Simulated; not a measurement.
BaBiAu single point

The input, for the program (plane waves, PAW):

```yaml
crystal:
  lattice:
    - [2.421688, 4.194486, 0.0]
    - [-2.421688, 4.194486, 0.0]
    - [0.0, 0.0, 9.160384]
  atoms:
    - { symbol: Bi, position: [0.3333, 0.3334, 0.75] }
    - { symbol: Bi, position: [0.6666, 0.6667, 0.25] }
    - { symbol: Au, position: [0.0, 0.0, 0.0] }
    - { symbol: Au, position: [0.0, 0.0, 0.5] }
    - { symbol: Ba, position: [0.3333, 0.3334, 0.25] }
    - { symbol: Ba, position: [0.6666, 0.6667, 0.75] }
  symmetry: { tolerance: 0.0003 }
kpoints:
  mp_grid: { grid: [8, 8, 4], shift: [0, 0, 0] }
  band_path:
    path:
      - [0.0, 0.0, 0.0]
      - [0.49999999, -4.0e-08, 0.0]
      - [0.66666663, 0.33333327, 0.0]
      - [0.0, 0.0, 0.0]
      - [0.0, 0.0, 0.5]
      - [0.49999999, -4.0e-08, 0.5]
      - [0.66666663, 0.33333327, 0.5]
      - [0.0, 0.0, 0.5]
      - [0.49999999, -4.0e-08, 0.5]
      - [0.49999999, -4.0e-08, 0.0]
      - [0.66666663, 0.33333327, 0.5]
    npoints: 6
magnetization:
  spin_polarized: false
scf:
  occupations: { method: gaussian, width: 0.1268 }
  lower_state_search: "off"
  max_iter: 200
hamiltonian:
  pseudopotentials: { kind: paw }
  xc: pbe
basis:
  ecutwfc: 420
  fft_grid_basis: typed
output:
  forces: true
  stress: true
  eigenvalues: true
  bader: true
  populations: true
  elf: true
  write_potential: true
  volumetric_format: npy
  dos:
    e_range: [-12, 8]
    de: 0.05
    projected: { site_lists: { Au: [Au], Ba: [Ba], Bi: [Bi] } }
checkpoint:
  read: saved_state
```

The run starts from an earlier solution of this cell. 

Output (shortened):

```
Warning: the atoms were moved onto the symmetric positions of the space group found under crystal.symmetry.tolerance 3.0e-4 (fractional; no operation is sought that the atoms, as they stand in a round, miss by more than twice it, and no atom is moved by as much as it), and the run uses the moved positions.
Pseudopotentials: kind: paw
Pseudopotential: Bi, paw, valence charge 15, recommended cutoff 420 eV (normal), Bi.paw
Pseudopotential: Au, paw, valence charge 19, recommended cutoff 420 eV (normal), Au.paw
Pseudopotential: Ba, paw, valence charge 10, recommended cutoff 420 eV (normal), Ba.paw
Functional definition: PBE
  exchange = pbe_x(kappa = kappa, mu = beta*pi^2/3)
  correlation = pbe_c(beta = beta)
Crystal: 6 atoms, lattice volume = 186.098 Å³
Basis set: ecut = 420 eV, 3601 PW (Γ), exchange–correlation on 72×72×128 points (8 copies of the dense FFT grid, shifted against one another)
Bands: 53, of which v1, the nominal top of the filled ones, is band 44 counted from 1 (43 counted from 0)
Symmetry: 24 space group operations
Space group: P63/mmc (ITA 194), of the structure as read, at distance tolerance 1.7e-3 Å
k-points: 30 of 256
Initial density: read from a saved state, or passed on in memory by an earlier SCF of this step, an earlier step, the calling program or the single point that the run made first
Functional: x = pbe(κ = 0.804, μ = 0.2195), c = pbe(β = 0.0667)
SCF iter   1: F=—  Δρ=1.36e-3  dr2=8.20e-3
SCF iter   2: F=—  Δρ=8.14e-4  dr2=3.28e-3
SCF iter   3: F=—  Δρ=2.03e-4  dr2=2.16e-4
SCF iter   4: F=—  Δρ=1.07e-4  dr2=4.63e-5
SCF iter   5: F=—  Δρ=4.25e-5  dr2=4.60e-6
SCF iter   6: F=—  Δρ=1.12e-5  dr2=3.99e-7
SCF iter   7: F=-62987.3007 eV  Δρ=3.99e-6  dr2=5.14e-8
Free energy (F): -62987.3007 eV
Harris-Foulkes:  -62987.3007 eV  (|F-HF|=2.99e-9)
Internal energy: -62987.2757 eV  (E = F + TS)
E sigma→0 (E₀):  -62987.2882 eV
Entropy (-TS):   -0.0250 eV (-4.171 meV/atom)
Fermi energy:    11.0243 eV
--- Per-component energies (eV) ---
  E_band       = -963.4678
  E_kinetic    = 2175.3542
  E_local      = -9026.6369  (includes V_loc(G=0)·N_el)
  E_nonlocal   = 1381.9854
  E_hartree    = 3496.7613
  E_xc         = -1101.3583
  E_vxc        = -1119.0243  (∫ρ·V_xc dr)
  E_paw        = -51192.8544  (= ΣΔE_a)
  E_vpaw       = -1368.6670  (= ΣTr[D̂ρ^β])
  E_aug_tail   = 0.0020  (compensation charges beyond the density's cutoff)
  E_ewald      = -8720.5291
  E_smearing   = -0.0250  (= −TS)
--- Stress (GPa, compression-positive) ---
       23.9031       0.0000       0.0000
        0.0000      23.9031       0.0000
        0.0000       0.0000      -6.7633
  P = ⅓ Tr σ = 13.6810 GPa (136.810 kbar)
--- Löwdin populations: 6 sites ---
  site symbol       q [e]
     0     Bi     15.9776
     1     Bi     15.9776
     2     Au     19.1816
     3     Au     19.1816
     4     Ba      8.2597
     5     Ba      8.2597
  spilling = 0.0132 (of n_electrons = 88.0000)
--- Bader charges: 6 sites ---
  site symbol  charge [e]  shift [e]
     0     Bi     -0.3027     0.0000
     1     Bi     -0.3026     0.0000
     2     Au     -0.6979     0.0000
     3     Au     -0.6979     0.0000
     4     Ba      1.0005     0.0000
     5     Ba      1.0005     0.0000
```

Absolute energies hang on the potentials; compare differences alone.

Origin: a database entry at a rescaled volume. Caveats: atoms or cell far from equilibrium.

The run behind this (6 atoms in its input) took 44 s of wall time on one thread (processor not recorded). The program was a development build.
